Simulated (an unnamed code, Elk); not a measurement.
**Bands of LaSb**

```yaml
crystal:
  lattice:
    - [0.00000, 3.24500, 3.24500]
    - [3.24500, 0.00000, 3.24500]
    - [3.24500, 3.24500, 0.00000]
  atoms:
    - { symbol: La, position: [0.00000, 0.00000, 0.00000] }
    - { symbol: Sb, position: [0.50000, 0.50000, 0.50000] }
```

Atom numbers follow the list: La1, Sb2.

The cell is COD entry 1537613, as deposited and not checked against the literature; nothing was relaxed.

No spin–orbit coupling, which matters for the heavy atoms here.

All numbers below come from DFT, PBE, all-electron APW+lo, Dirac cores, scalar-relativistic bands (Elk 11.2.3 with local patches).

The runs use a Γ-centred 9×9×9 k mesh, Fermi–Dirac smearing of 0.0816 eV, R·Kmax = 8 on the mean sphere radius, lmax = 10, no spin polarisation; local orbitals for empty d or f shells were added to the species files; the unnamed code's LAPW agrees with Elk's plain run of this crystal in finding no gap (where the two part, Elk's levels and gaps are left out).

Points in fractions of the reciprocal vectors of this cell: Γ (0, 0, 0), X (0.5, 0, 0.5), U (0.625, 0.25, 0.625), K (0.375, 0.375, 0.75), L (0.5, 0.5, 0.5), W (0.5, 0.25, 0.75). The path runs Γ–X–U–K–Γ–L–W–X. Energies are in eV from the Fermi level; (×n) counts levels within 4 meV of each other, which need not be degenerate by symmetry.

Problem. Is there a gap?

Solution. None at this level of theory (metallic, semimetallic, or a small gap that the functional closes).

Problem. List the levels between -20 and 8.5 eV at the symmetry points.

Solution. 
Γ: -16.14 (×3), -8.95, 0.20 (×3), 1.27 (×3), 1.95, 1.97 (×2), 2.33 (×3), 3.12 (×3), 3.85, 7.06
X: -16.38, -16.24 (×2), -8.38, -1.50, -0.29 (×2), -0.26, 2.11, 2.14, 2.19 (×2), 2.28, 2.68 (×2), 2.92, 4.13 (×2), 4.46, 5.16
U: -16.34, -16.32, -16.20, -8.11, -1.85, -1.49, -1.01, 1.02, 2.06, 2.08, 2.17, 2.21, 2.28, 2.33, 2.68, 3.69, 4.14, 4.48, 4.86, 6.44
K: -16.34, -16.32, -16.20, -8.11, -1.85, -1.49, -1.01, 1.02, 2.06, 2.08, 2.17, 2.21, 2.28, 2.33, 2.68, 3.69, 4.14, 4.48, 4.86, 6.44
L: -16.48, -16.14 (×2), -7.64, -3.23, -1.65 (×2), 1.83, 2.04 (×2), 2.23 (×2), 2.29, 2.34, 3.32 (×2), 3.78, 4.45, 7.27 (×2), 7.65 (×2)
W: -16.31 (×2), -16.25, -8.09, -1.77, -1.39 (×2), 1.71 (×2), 2.16 (×2), 2.22, 2.28, 2.30, 3.18 (×2), 3.87, 4.13, 4.55

Wall-clock with 2 atoms in the input: unnamed code, 22 s on one thread (processor not recorded). Time covers all that its run computed. Some hosts were shared, and the unnamed code was a development build.
